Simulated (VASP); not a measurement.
# Mg3Sb2 (P-3m1) in VASP: further runs, part 2 of 2

VASP 6.6.1. The steps go on from the part before.

### Step 4. Relaxation of cell and atoms, PBE

Input file INCAR:

```
SYSTEM = Mg3Sb2
ALGO = Normal
EDIFF = 1E-6
EDIFFG = -0.01
ENCUT = 600
GGA = PE
IBRION = 2
ISIF = 3
ISMEAR = 0
KPAR = 2
LASPH = .True.
LCHARG = .False.
LREAL = .False.
LWAVE = .False.
NELM = 80
NSW = 90
PREC = Accurate
SIGMA = 0.03
```

Input file KPOINTS:

```
k-points
0
Gamma
  9 9 5
  0 0 0
```

Input file POSCAR:

```
Mg3Sb2
1.0
    4.5820000000      0.0000000000      0.0000000000
   -2.2910000000      3.9681284001      0.0000000000
    0.0000000000      0.0000000000      7.2440000000
Mg Sb
3 2
Direct
    0.3333333333      0.6666666667      0.6300000000
    0.6666666667      0.3333333333      0.3700000000
    0.0000000000      0.0000000000      0.0000000000
    0.3333333333      0.6666666667      0.2350000000
    0.6666666667      0.3333333333      0.7650000000
```

Potentials or basis: VASP PAW PBE potentials, release 64 (Mg, Sb).

Started as:

```bash
cat potpaw_PBE.64/Mg/POTCAR potpaw_PBE.64/Sb/POTCAR > POTCAR
mpirun -np 2 vasp_std > vasp.out
```

OUTCAR:

```text
SYSTEM = Mg3Sb2
   EDIFF = 1E-6
   EDIFFG = -0.01
   ENCUT = 600
   GGA = PE
   IBRION = 2
   ISIF = 3
   ISMEAR = 0
   LASPH = .True.
   LREAL = .False.
   NELM = 80
   NSW = 90
   PREC = Accurate

 ion  position               nearest neighbor table
   1  0.333  0.667  0.630-   5 2.82   5 2.82   5 2.82   4 2.86   2 3.25   2 3.25   2 3.25
   2  0.667  0.333  0.370-   4 2.82   4 2.82   4 2.82   5 2.86   1 3.25   1 3.25   1 3.25
   3  0.000  0.000  0.000-   4 3.15   5 3.15   4 3.15   5 3.15   5 3.15   4 3.15
   4  0.333  0.667  0.235-   2 2.82   2 2.82   2 2.82   1 2.86   3 3.15   3 3.15   3 3.15
   5  0.667  0.333  0.765-   1 2.82   1 2.82   1 2.82   2 2.86   3 3.15   3 3.15   3 3.15

  LATTYP: Found a hexagonal cell.
 ALAT       =     4.5820000000
 C/A-ratio  =     1.5809690092

  Lattice vectors:

[... 406 lines left out ...]
      3      -0.5180      2.00000
      4       3.2697      2.00000
      5       3.2697      2.00000
      6       3.9613      2.00000
      7       3.9613      2.00000
      8       4.3505      1.99896
      9       5.3609      0.00000
     10       5.5326      0.00000
     11       7.3825      0.00000
     12       7.3825      0.00000
[... 331 lines left out ...]
 k-point    24 :      -0.1111    0.3333    0.2000
  band No.  band energies     occupation
      1      -5.2756      2.00000
      2      -4.5201      2.00000
      3       0.1519      2.00000
      4       1.1172      2.00000
      5       1.3885      2.00000
      6       2.2243      2.00000
      7       3.0742      2.00000
      8       3.6021      2.00000
      9       5.4726      0.00000
     10       6.6453      0.00000
     11       7.1052      0.00000
     12       7.7283      0.00000

 [... further k-points ...]

------------------------ aborting loop because EDIFF is reached ----------------------------------------

  FORCE on cell =-STRESS in cart. coord.  units (eV):
  Direction    XX          YY          ZZ          XY          YZ          ZX
  --------------------------------------------------------------------------------------
  -------------------------------------------------------------------------------------
  Total        0.0168874      0.0168874      0.0097222      0.0000000      0.0000000     -0.0000000
  in kB        0.2033736      0.2033736      0.1170839      0.0000000      0.0000000     -0.0000000
  external PRESSURE =       0.1746104 kB  Pullay stress =       0.0000000 kB
[... 20 lines left out ...]
  FREE ENERGIE OF THE ION-ELECTRON SYSTEM (eV)
  ---------------------------------------------------
  free  energy   TOTEN  =       -14.6470446822 eV

  energy  without entropy=      -14.6470442716  energy(sigma->0) =      -14.64704448

 reached required accuracy - stopping structural energy minimisation
```

OSZICAR:

```text
N       E                     dE             d eps       ncg     rms          rms(c)
DAV:   1     0.556506720493E+02    0.55651E+02   -0.57286E+03  1200   0.114E+03
DAV:   2    -0.107450900934E+02   -0.66396E+02   -0.61519E+02  1504   0.143E+02
DAV:   3    -0.151355681833E+02   -0.43905E+01   -0.42683E+01  1552   0.402E+01
[... 65 lines left out ...]
       N       E                     dE             d eps       ncg     rms          rms(c)
DAV:   1    -0.146470974106E+02   -0.79227E-04   -0.13041E-03  1344   0.188E-01    0.278E-02
DAV:   2    -0.146470545096E+02    0.42901E-04   -0.81477E-05  1352   0.532E-02    0.166E-02
DAV:   3    -0.146470445844E+02    0.99252E-05   -0.41687E-05  1344   0.296E-02    0.406E-03
DAV:   4    -0.146470446822E+02   -0.97802E-07   -0.10467E-06   784   0.758E-03
  10 F= -.14647045E+02 E0= -.14647044E+02  d E =-.268110E-04
```

It took 6.2 min on 2 MPI ranks of Intel Xeon Platinum 8259CL at 2.50GHz (Skylake/Cascade Lake), shared host; peak memory 0.37 GiB.

Results:

```yaml
Free_energy: -14.6470 eV
Relaxed_volume: 26.61 Å³/atom
Relaxed_cell: a = 4.596 Å, b = 4.596 Å, c = 7.274 Å, α = 90.00°, β = 90.00°, γ = 120.00°
Space_group_after_relaxing_to_0.05_Å: P-3m1 (No. 164)
Energy_gained_by_relaxing: 7.9 meV/atom
Ionic_steps: 10
Pressure_after_relaxing: 0.0 GPa
Largest_force_after_relaxing: 0.003 eV/Å
Band_gap_on_the_k_mesh: 0.15 eV, indirect (least direct gap 1.01 eV)
```

Forces on the atoms (eV/Å):
```
Mg   0.000  0.000 -0.003
Mg   0.000  0.000  0.003
Mg   0.000  0.000  0.000
Sb   0.000  0.000 -0.002
Sb   0.000  0.000  0.002
```

Step by step:
| step | energy change (eV) | largest force (eV/Å) | pressure (GPa) | volume (Å³) |
| --- | --- | --- | --- | --- |
| 1 | 0.0000 | 0.4968 | 0.96 | 131.71 |
| 2 | -0.0267 | 0.2429 | -0.25 | 134.73 |
| 3 | -0.0276 | 0.1917 | -0.50 | 135.42 |
| 4 | -0.0349 | 0.1233 | -0.24 | 134.31 |
| 5 | -0.0381 | 0.0390 | 0.10 | 132.99 |
| 6 | -0.0393 | 0.0109 | 0.00 | 133.15 |
| 7 | -0.0395 | 0.0054 | -0.05 | 133.24 |
| 8 | -0.0395 | 0.0059 | -0.05 | 133.23 |
| 9 | -0.0395 | 0.0062 | -0.04 | 133.22 |
| 10 | -0.0395 | 0.0033 | 0.02 | 133.04 |

Final structure:
```xyz
5
Lattice="4.5956 0.0000 0.0000 -2.2978 3.9799 0.0000 0.0000 0.0000 7.2737" Properties=species:S:1:pos:R:3 pbc="T T T"
Mg    0.0000    2.6533    4.5977
Mg    2.2978    1.3266    2.6761
Mg    0.0000    0.0000    0.0000
Sb    0.0000    2.6533    1.6399
Sb    2.2978    1.3266    5.6339
```

Levels at points of the mesh, in eV from the valence-band top:
```
           k point  band 4  band 5  band 6  band 7  band 8  band 9  band 10  band 11  band 12
(0.00, 0.00, 0.00)   -1.08   -1.08   -0.39   -0.39    0.00    1.01     1.18     3.03     3.03
```

Caveat: spin-orbit coupling is left out, which moves the levels of the heavy elements; an odd mesh through Γ misses points on the zone boundary, where band edges often lie.

### Step 5. Relaxation of cell and atoms, PBE

This run uses another cell than the first one, of 26.61 Å³/atom, 1.010 times its volume.

Changes to INCAR since step 4:

```diff
@@ -2,4 +2,4 @@
 ALGO = Normal
-EDIFF = 1E-6
-EDIFFG = -0.01
+EDIFF = 1E-7
+EDIFFG = -0.005
 ENCUT = 600
```

KPOINTS is that of step 4.

Input file POSCAR:

```
Mg3Sb2                                  
1.0
    4.5956346094      0.0000000000      0.0000000000
   -2.2978173047      3.9799363182      0.0000000000
   -0.0000000000      0.0000000000      7.2737406105
  Mg              Sb            
     3     2
Direct
     0.3333333332999970    0.6666666667000030    0.6320893614071690
     0.6666666667000030    0.3333333332999970    0.3679106385928310
     0.0000000000000000    0.0000000000000000    0.0000000000000000
     0.3333333332999970    0.6666666667000030    0.2254486669716179
     0.6666666667000030    0.3333333332999970    0.7745513330283820
```

Potentials or basis: VASP PAW PBE potentials, release 64 (Mg, Sb).

Started as:

```bash
cat potpaw_PBE.64/Mg/POTCAR potpaw_PBE.64/Sb/POTCAR > POTCAR
mpirun -np 2 vasp_std > vasp.out
```

OUTCAR:

```text
SYSTEM = Mg3Sb2
   EDIFF = 1E-7
   EDIFFG = -0.005
   ENCUT = 600
   GGA = PE
   IBRION = 2
   ISIF = 3
   ISMEAR = 0
   LASPH = .True.
   LREAL = .False.
   NELM = 80
   NSW = 90
   PREC = Accurate

 ion  position               nearest neighbor table
   1  0.333  0.667  0.632-   5 2.85   5 2.85   5 2.85   4 2.96   2 3.28   2 3.28   2 3.28
   2  0.667  0.333  0.368-   4 2.85   4 2.85   4 2.85   5 2.96   1 3.28   1 3.28   1 3.28
   3  0.000  0.000  0.000-   4 3.12   5 3.12   4 3.12   5 3.12   5 3.12   4 3.12
   4  0.333  0.667  0.225-   2 2.85   2 2.85   2 2.85   1 2.96   3 3.12   3 3.12   3 3.12
   5  0.667  0.333  0.775-   1 2.85   1 2.85   1 2.85   2 2.96   3 3.12   3 3.12   3 3.12

  LATTYP: Found a hexagonal cell.
 ALAT       =     4.5956346094
[... 566 lines left out ...]
  Total        0.0170251      0.0170251      0.0129814     -0.0000000      0.0000000      0.0000000
  in kB        0.2050315      0.2050315      0.1563342     -0.0000000      0.0000000      0.0000000
  external PRESSURE =       0.1887991 kB  Pullay stress =       0.0000000 kB

 VOLUME and BASIS-vectors are now :
 -----------------------------------------------------------------------------
  energy-cutoff  :      600.00
  volume of cell :      133.04
      direct lattice vectors                 reciprocal lattice vectors
     4.595634609  0.000000000  0.000000000     0.217597804  0.125630151  0.000000000
    -2.297817305  3.979936318  0.000000000     0.000000000  0.251260302  0.000000000
     0.000000000  0.000000000  7.273740610     0.000000000  0.000000000  0.137480844

 POSITION                                       TOTAL-FORCE (eV/Angst)
 -----------------------------------------------------------------------------------
     -0.00000      2.65329      4.59765        -0.000000      0.000000     -0.003264
      2.29782      1.32665      2.67609         0.000000     -0.000000      0.003264
      0.00000      0.00000      0.00000        -0.000000      0.000000     -0.000000
     -0.00000      2.65329      1.63986         0.000000      0.000000     -0.001565
      2.29782      1.32665      5.63389        -0.000000     -0.000000      0.001565
 -----------------------------------------------------------------------------------
    total drift:                               -0.000000      0.000000      0.000000

  FREE ENERGIE OF THE ION-ELECTRON SYSTEM (eV)
  ---------------------------------------------------
  free  energy   TOTEN  =       -14.6470680182 eV

  energy  without entropy=      -14.6470676009  energy(sigma->0) =      -14.64706781

 reached required accuracy - stopping structural energy minimisation
```

OSZICAR:

```text
N       E                     dE             d eps       ncg     rms          rms(c)
DAV:   1     0.540286181456E+02    0.54029E+02   -0.56225E+03  1200   0.113E+03
DAV:   2    -0.106140904570E+02   -0.64643E+02   -0.59249E+02  1472   0.143E+02
DAV:   3    -0.151457011573E+02   -0.45316E+01   -0.42787E+01  1544   0.397E+01
DAV:   4    -0.152367872342E+02   -0.91086E-01   -0.90294E-01  1432   0.586E+00
DAV:   5    -0.152382735265E+02   -0.14863E-02   -0.14834E-02  1496   0.895E-01    0.435E+00
DAV:   6    -0.147485119613E+02    0.48976E+00   -0.69019E-01  1316   0.383E+00    0.267E+00
DAV:   7    -0.146478863904E+02    0.10063E+00   -0.46207E-01  1428   0.326E+00    0.102E+00
DAV:   8    -0.146470057268E+02    0.88066E-03   -0.21574E-02  1360   0.927E-01    0.472E-02
DAV:   9    -0.146469996276E+02    0.60992E-05   -0.59587E-04  1448   0.185E-01    0.288E-02
DAV:  10    -0.146470562257E+02   -0.56598E-04   -0.10001E-04  1356   0.655E-02    0.929E-03
DAV:  11    -0.146470671257E+02   -0.10900E-04   -0.18581E-05  1332   0.273E-02    0.688E-03
DAV:  12    -0.146470678752E+02   -0.74949E-06   -0.39229E-06  1452   0.113E-02    0.339E-03
DAV:  13    -0.146470680895E+02   -0.21428E-06   -0.43142E-07  1340   0.414E-03    0.508E-04
DAV:  14    -0.146470680182E+02    0.71340E-07   -0.11732E-07  1008   0.198E-03
   1 F= -.14647068E+02 E0= -.14647068E+02  d E =-.146471E+02
```

It took 60 s on 2 MPI ranks of Intel Xeon Platinum 8259CL at 2.50GHz (Skylake/Cascade Lake), shared host; peak memory 0.34 GiB.

Results:

```
Free energy                  : -14.6471 eV
Pressure after relaxing      : 0.0 GPa
Largest force after relaxing : 0.003 eV/Å
Band gap on the k mesh       : 0.15 eV, indirect (least direct gap 1.01 eV)
```

Forces in eV/Å, atoms in the order of the input:
```
Mg   0.000  0.000 -0.003
Mg   0.000  0.000  0.003
Mg   0.000  0.000  0.000
Sb   0.000  0.000 -0.002
Sb   0.000  0.000  0.002
```

Final structure:
```
CELL_PARAMETERS angstrom
4.59563 0.00000 0.00000
-2.29782 3.97994 0.00000
0.00000 0.00000 7.27374
ATOMIC_POSITIONS crystal
Mg 0.33333 0.66667 0.63209
Mg 0.66667 0.33333 0.36791
Mg 0.00000 0.00000 0.00000
Sb 0.33333 0.66667 0.22545
Sb 0.66667 0.33333 0.77455
```

Caveat: the relaxation stopped at its first step, so nothing moved; spin-orbit coupling is left out, which moves the levels of the heavy elements; an odd mesh through Γ misses points on the zone boundary, where band edges often lie.
